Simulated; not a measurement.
## An input for MnHg

The cell (2 atoms) is MnHg as an experimental structure (space group Pm-3m). Source: COD entry 1537797; it may be a high-temperature, high-pressure or metastable form.

These are results of DFT, PBE, PAW, plane waves, scalar-relativistic in a development build ahead of 0.2.0, not measurements.

```yaml
crystal:
  lattice:
    - [3.325, 0.0, 0.0]
    - [0.0, 3.325, 0.0]
    - [0.0, 0.0, 3.325]
  atoms:
    - { symbol: Hg, position: [0.0, 0.0, 0.0] }
    - { symbol: Mn, position: [0.5, 0.5, 0.5], spin: 4.5 }
magnetization:
  spin_polarized: true
hamiltonian:
  xc: pbe
  pseudopotentials: { kind: paw }
basis:
  ecutwfc: 420
kpoints:
  mp_grid: { grid: [7, 7, 7] }
scf:
  occupations: { method: fixed }
  lower_state_search: "off"
  max_iter: 100
output:
  forces: true
  stress: true
```

With one magnetic atom in the cell its copies can only be parallel; orders in a larger cell may lie lower. Only one magnetic start was run, with no search, so the state need not be the lowest.

The run was started with:
```sh
dft run input.yaml --threads 2 --pin off --max-ram 5120MiB --backend cpu --events-out ev --progress --plain --runs-dir out
```

Machine: 2 threads of Arm Neoverse N1 (shared host).

Problem. Does the program run this input?

Solution. No, it refuses it: inconsistent input (scf.occupations.method, magnetization): a σ = 0 step fill (method: fixed, or a smearing width below the step floor) cannot realise an odd electron count (35) without a locked total moment — the per-k integer fill puts the same N_el/2 bands in each spin channel; set magnetization.spin_polarized: true with magnetization.spin_locking.lock_magnetization: hard and an odd magnetization.initial_magnetization (the unpaired electron then fills one channel), or use a smearing method with a finite width, such as fermi_dirac

Problem. What has to change?

Solution. The setting at fault is “fixed occupations”: with Fermi–Dirac smearing of 0.05 eV and the automatic number of bands the same cell converges in 9 iterations, spin-polarised, site moments Mn2 3.90 μB, total 3.92 μB per cell, no gap on the k-mesh. Changes that cure it: Fermi–Dirac smearing of 0.1 eV (10 iterations, free energy shifted by -6.7 meV/atom, zero-width estimate shifted by +2.3 meV/atom, pressure -0.5 GPa against -0.3).
